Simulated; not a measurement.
Clean, relaxed (110) surface of AlAs, space group F-43m (No. 216) (top face towards +c; atoms held fixed, by place in the list: 1, 2, 3, 4):

```yaml
crystal:
  lattice:
    - [4.01255, 0.00000, 0.00000]
    - [0.00000, 5.67460, 0.00000]
    - [0.00000, 0.00000, 23.01882]
  atoms:
    - { symbol: Al, position: [0.50000, 0.50000, 0.36926] }
    - { symbol: As, position: [0.00000, 0.25000, 0.36926] }
    - { symbol: Al, position: [0.00000, 0.00000, 0.45642] }
    - { symbol: As, position: [0.50000, 0.75000, 0.45642] }
    - { symbol: Al, position: [0.50000, 0.50240, 0.54751] }
    - { symbol: As, position: [0.00000, 0.25488, 0.54387] }
    - { symbol: Al, position: [0.00000, 0.92562, 0.60966] }
    - { symbol: As, position: [0.50000, 0.71922, 0.63975] }
```

The calculation used an electronic-structure code, DFT PBEsol, scalar-relativistic, plane waves, PAW. Settings: cutoff 420 eV, Γ-centred mesh 7×5×1 on the computed 8-atom cell, Gaussian smearing of 0.05 eV; no spin polarisation. A dipole correction removes the field between periodic images along c.

With the adsorbate the run is spin-polarised, so any moments that the slab's own atoms take up count into E_ads.

Na (atom) is adsorbed on the top face, one adsorbate per 22.8 Å², and relaxed from 3 starting sites (fractions of a and b). The adsorption energy is E(slab + adsorbate) − E(slab) − E(free adsorbate, spin-polarised where open-shell). Heights count from the highest slab atom after relaxation. Δp counts per cell along +c. Bonded neighbours lie within 1.25 times the sum of covalent radii (1.35 for H) and, on that scale, within 12 % of the closest. With the adsorbate the cell is lengthened along c to keep the vacuum.

```csv
start,ends at,E_ads (eV),height (Å),shortest contact,Δp (e·Å)
"top (As) at (0.50, 0.72)","(0.50, 0.27), 3 bonded neighbours (Al and As)",-1.38,1.23,Na–As 2.85 Å,+0.255
"hollow (Al-As-Al) at (0.50, 0.19)","(0.50, 0.27), 3 bonded neighbours (Al and As)",-1.38,1.22,Na–As 2.85 Å,+0.254
"bridge (Al-As) at (0.75, 0.32)","(0.50, 0.21), 3 bonded neighbours (Al and As), largest slab move 0.8 Å",-1.64,0.33,Na–As 2.85 Å,+0.251
```

Among the sites tried, the lowest end comes from the bridge (Al-As) at (0.75, 0.32) start; other sites may lie lower.

Each end is the local minimum or symmetric point that its start leads to. The slab is only 6.0 Å thick, so the energies aren't converged with thickness.

The ends differ in their magnetic moment (1.0, 1.0, 0.1 μB a cell), so part of the order can come from the spin state that each run reached.

Wall time of the runs, where recorded: PBEsol cell relaxation (2 atoms), 11 s on one thread of Intel Xeon Platinum 8375C (Ice Lake); PBEsol single point, 50 s on one thread (processor not recorded); PBEsol relaxation (4 runs, 8 to 9 atoms), 21 s to 12 min each on 2 to 4 threads of Intel Xeon 6975P-C (Granite Rapids). Launch command of the longest: `dft run input.yaml --threads 2 --pin off --max-ram 5120MiB --backend cpu --events-out ev --progress --plain --runs-dir out`. The times give a sense of scale, and aren't a controlled comparison. Some hosts were shared with other jobs. The program was a development build.
